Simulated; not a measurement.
# Hg: equation of state, part 2 of 2

Aim: scale the cell of Hg up and down at fixed shape and fractional positions, and get the equilibrium volume and bulk modulus with LAPW, PAW and all-electron datasets made for the crystal.

DFT r²SCAN; a Materials Project cell. «Crystal datasets» are all-electron PAW datasets made for this crystal.

### Step 10. Volume × 1.05, PAW

Input file input.yaml:

```yaml
crystal:
  lattice:
    - [-2.1036304577, 2.1036304577, 1.8318084652]
    - [2.1036304577, -2.1036304577, 1.8318084652]
    - [2.1036304577, 2.1036304577, -1.8318084652]
  atoms:
    - { symbol: Hg, position: [0.0, 0.0, 0.0] }
kpoints:
  mp_grid: { grid: [13, 13, 13] }
scf:
  occupations: { method: fermi_dirac, width: 0.08 }
hamiltonian:
  xc: r2scan
  pseudopotentials: { kind: paw }
output:
  forces: true
  stress: true
  eigenvalues: true
  efg: { contact_densities: true }
```

Started as:

```console
dft run input.yaml --threads 1 --pin off --max-ram 2048MiB --backend cpu --events-out ev --progress --plain --runs-dir out
```

The program printed (excerpt; [...] marks lines left out):

```text
Hg: output.efg is read without spin–orbit coupling, which moves field gradients at and beside such atoms by some per cent and up to a factor of two; PAW files take it under magnetization.noncollinear and magnetization.spin_orbit
[...]
Pseudopotentials: kind: paw
Pseudopotential: Hg, paw, valence charge 20, recommended cutoff 500 eV (meta_gga)
Functional definition: r2SCAN
[...]
Crystal: 1 atoms, lattice volume = 32.425 Å³
Basis set: ecut = 500 eV, 855 PW (Γ), exchange–correlation on 108×108×108 points (64 copies of the dense FFT grid, shifted against one another)
Bands: 14, of which v1, the nominal top of the filled ones, is band 10 counted from 1 (9 counted from 0)
Symmetry: 16 space group operations
Space group: I4/mmm (ITA 139), of the structure as read, at distance tolerance 3.2e-5 Å
k-points: 196 of 2197
[...]
SCF converged after 6 iterations
Free energy (F): -13827.787567 eV
[...]
E sigma→0 (E₀):  -13827.786430 eV
Entropy (-TS):   -0.002274 eV (-2.274 meV/atom)
Fermi energy:    9.404268 eV
[...]
--- Forces (eV/Å), atoms counted from 1 ---
  atom   1  Hg     0.00000000    -0.00000000    -0.00000000
[...]
--- Stress (GPa, compression-positive) ---
       -1.770861      -0.000000      -0.000000
       -0.000000      -1.770861       0.000000
       -0.000000       0.000000      -1.507946
  P = ⅓ Tr σ = -1.6832 GPa (-16.832 kbar)
--- PAW observables at the nuclei: V_zz in 10²¹ V/m², potentials from the cell's mean, atoms counted from 1 ---
  atom   1  Hg V_zz =    -0.156712   η = 0.0000   by run symmetry: allowed
            electrostatic potential = -16790.250182 V   contact ρ = 14123699.423041 e/Å³
--- Band table (eV; the first three rows and the last of 196) ---
  k-point 0: bands = ["-107.2513", "-55.0794", "-55.0794", "-55.0789", "2.3440", "2.5472", "2.7725", "2.7725", "2.9744", "3.2242", "21.0245", "21.0245", "23.2004", "24.0134"]
[...]
```

Wall time 10 s (1 thread of Arm Neoverse V2, shared host).

Result: pressure -1.68 GPa; no gap; Vzz Hg -0.16 (η = 0.00) (10²¹ V/m²).

### Step 11. Volume × 1.05, crystal datasets

input.yaml, as its differences from that of step 10:

```diff
@@ -13,3 +13,3 @@
   xc: r2scan
-  pseudopotentials: { kind: paw }
+  pseudopotentials: { kind: all_electron, datasets: crystal }
 output:
```

Started as:

```console
dft run input.yaml --threads 1 --pin off --max-ram 2048MiB --backend cpu --events-out ev --progress --plain --runs-dir out
```

The program printed (excerpt; [...] marks lines left out):

```text
[...]
Hg: output.efg is read without spin–orbit coupling, which moves field gradients at and beside such atoms by some per cent and up to a factor of two; PAW files take it under magnetization.noncollinear and magnetization.spin_orbit
[...]
[... 3 set-up lines as earlier in the session ...]
[...]
Crystal: 1 atoms, lattice volume = 32.425 Å³
Basis set: ecut = 260 eV, 313 PW (Γ), exchange–correlation on 75×75×75 points (27 copies of the dense FFT grid, shifted against one another)
Bands: 14, of which v1, the nominal top of the filled ones, is band 10 counted from 1 (9 counted from 0)
[... 2 set-up lines as earlier in the session ...]
k-points: 196 of 2197
[...]
In the spheres:  the bands' charges fall short by 3.6e-6 e at most (sound up to 1e-3)
Fermi energy:    11.692362 eV
[...]
  The terms above E_closure are by the made datasets' own strengths, without shells solved beside the bands.
--- Forces (eV/Å), atoms counted from 1 ---
  atom   1  Hg     0.00000000    -0.00000000    -0.00000000
[...]
--- Stress (GPa, compression-positive) ---
       -1.761555      -0.000000      -0.000000
       -0.000000      -1.761555       0.000000
       -0.000000      -0.000000      -1.497681
  P = ⅓ Tr σ = -1.6736 GPa (-16.736 kbar)
--- PAW observables at the nuclei: V_zz in 10²¹ V/m², potentials from the cell's mean, atoms counted from 1 ---
  atom   1  Hg V_zz =    -0.153882   η = 0.0000   by run symmetry: allowed
            electrostatic potential = -16790.159381 V   contact ρ = 14091279.781754 e/Å³
--- Band table (eV; the first three rows and the last of 196) ---
  k-point 0: bands = ["-104.9463", "-52.7784", "-52.7784", "-52.7778", "4.6314", "4.8353", "5.0607", "5.0607", "5.2627", "5.5126", "23.3095", "23.3095"]
[...]
```

Run time: 21 s. Hardware: 1 thread of Arm Neoverse V2, shared host.

This run gives: pressure -1.67 GPa; no gap; Vzz Hg -0.15 (η = 0.00) (10²¹ V/m²).

### Step 12. The equation of state

The rows at scale 1 come from earlier runs of the unscaled cell with the same settings.

```
          method  volume (Å³/atom)  F above the lowest (meV/atom)  pressure (GPa)  Vzz Hg (10²¹ V/m²)
            LAPW            29.337                            0.0           -1.09                   –
            LAPW            30.109                            5.7           -1.27                   –
            LAPW            30.881                           12.3           -1.43                   –
            LAPW            31.653                           19.5           -1.58                   –
            LAPW            32.425                           27.4           -1.67                   –
             PAW            29.337                            0.0           -1.11               -0.38
             PAW            30.109                            5.8           -1.29               -0.25
             PAW            30.881                           12.4           -1.44               -0.20
             PAW            31.653                           19.7           -1.59               -0.17
             PAW            32.425                           27.6           -1.68               -0.16
crystal datasets            29.337                              –           -1.09               -0.38
crystal datasets            30.881                              –           -1.43               -0.19
crystal datasets            32.425                              –           -1.67               -0.15
```

### Step 13. Outcome

This closing draws on all 2 parts.

```
                        quantity      value
pressure at 29.34 Å³/atom (LAPW)  -1.09 GPa
pressure at 32.42 Å³/atom (LAPW)  -1.67 GPa
```

In words: Over this range the mean stiffness −dP/dlnV is 6 GPa by LAPW; the pressure keeps one sign, so equilibrium lies outside the range. No thermal or zero-point expansion is included. Spin-orbit coupling is left out, though the cell holds Hg; in elements this heavy it can shift bands and gaps by tenths of an eV.
